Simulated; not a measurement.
# TiPd: biaxial strain in the a-b plane

One table from this session's results is given with a row withheld; the runs are named, their logs left out.

Program: an electronic-structure code. Level of theory: DFT PBEsol, scalar-relativistic, plane waves, PAW. These are calculated values, not measurements.

**Starting point**

The structure is tetragonal, space group P4/mmm (No. 123). Conventional cell: a = 2.815 Å, b = 2.815 Å, c = 3.866 Å, α = 90.00°, β = 90.00°, γ = 90.00°. Ti (site symmetry 4/mmm) has 8 Pd at 2.77 Å and 4 Ti at 2.81 Å as nearest neighbours. Pd (site symmetry 4/mmm) has 8 Ti at 2.77 Å and 4 Pd at 2.81 Å as nearest neighbours.

As a file:

```cif
data_structure
_symmetry_space_group_name_H-M 'P4/mmm'
_symmetry_Int_Tables_number 123
_cell_length_a 2.8147
_cell_length_b 2.8147
_cell_length_c 3.8658
_cell_angle_alpha 90.000
_cell_angle_beta 90.000
_cell_angle_gamma 90.000
_cell_volume 30.63
loop_
_atom_site_label
_atom_site_type_symbol
_atom_site_symmetry_multiplicity
_atom_site_Wyckoff_symbol
_atom_site_fract_x
_atom_site_fract_y
_atom_site_fract_z
_atom_site_occupancy
Ti1 Ti 1 a 0.00000 0.00000 0.00000 1
Pd1 Pd 1 d 0.50000 0.50000 0.50000 1
```

Source of the structure: the Materials Project (structure only).

Set-up of the first run:

(A quick probe on a coarse mesh, which set the mesh and smearing, is not shown.)

input.yaml

```yaml
crystal:
  lattice:
    - [2.81470904, 0.0, 0.0]
    - [0.0, 2.81470904, 0.0]
    - [0.0, 0.0, 3.86576424]
  atoms:
    - { symbol: Ti, position: [0.0, 0.0, 0.0] }
    - { symbol: Pd, position: [0.5, 0.5, 0.5] }
basis:
  ecutwfc: 420
kpoints:
  mp_grid: { grid: [14, 14, 12] }
hamiltonian:
  xc: pbesol
scf:
  occupations: { method: gaussian, width: 0.1 }
output:
  forces: true
  stress: true
  eigenvalues: true
relax:
  adjacent_minimum: "off"
  f_tol: 0.005
  max_steps: 80
  cell: { stress_tol: 0.05 }
```

Steps of the session up to this table: Relaxing cell and atoms; Zero strain; At -2.0 %; Strain +2.0 %; At -4.0 %; The cell strained by +4.0 %; At -6.0 %; The cell strained by +6.0 %.

One table of the session follows, with a row left open; its other results are not shown here.

It belongs to the step «Energy and stress against strain (a metal throughout)». Lengths are those of the vectors of the cell that was run; stresses in GPa:

| strain (%) | ΔE (meV/atom) | a (Å) | b (Å) | c (Å) |
| --- | --- | --- | --- | --- |
| -6.0 | 96.6 | 2.625 | 2.625 | 4.062 |
| -4.0 | 38.8 | 2.681 | 2.681 | 3.992 |
| -2.0 | 8.9 | 2.737 | 2.737 | 3.913 |
| +0.0 | 0.0 | 2.792 | 2.792 | 3.834 |
| +2.0 | 7.3 | 2.848 | 2.848 | 3.753 |
| +4.0 | ? | ? | ? | ? |
| +6.0 | 50.2 | 2.960 | 2.960 | 3.546 |

Q: Estimate the row for strain (%) = +4.0 from the others.

Worked estimate for «ΔE (meV/atom)». A straight line through the neighbours (2.0, 7.3) and (6.0, 50.2) gives 7.3 + (50.2 − 7.3) × (4.0 − 2.0) / (6.0 − 2.0) = 28.8; a parabola fitted to 3 rows on both sides gives 24.0.

**Answer.** ΔE (meV/atom): 26.8; a (Å): 2.904; b (Å): 2.904; c (Å): 3.664. In «ΔE (meV/atom)» the line misses by +2.0 and the parabola by -2.8.

ΔE is over the unstrained cell. Stress in GPa, positive in compression, on the Cartesian axes of the input. 

Wall-clock times with 2 atoms in the input: PBEsol single point (2 runs), 1.1 to 7.7 s each; PBEsol cell relaxation (7 runs), 19 to 28 s each. They ran on one thread (processor not recorded). Each time covers all that its run computed. The program was a development build.
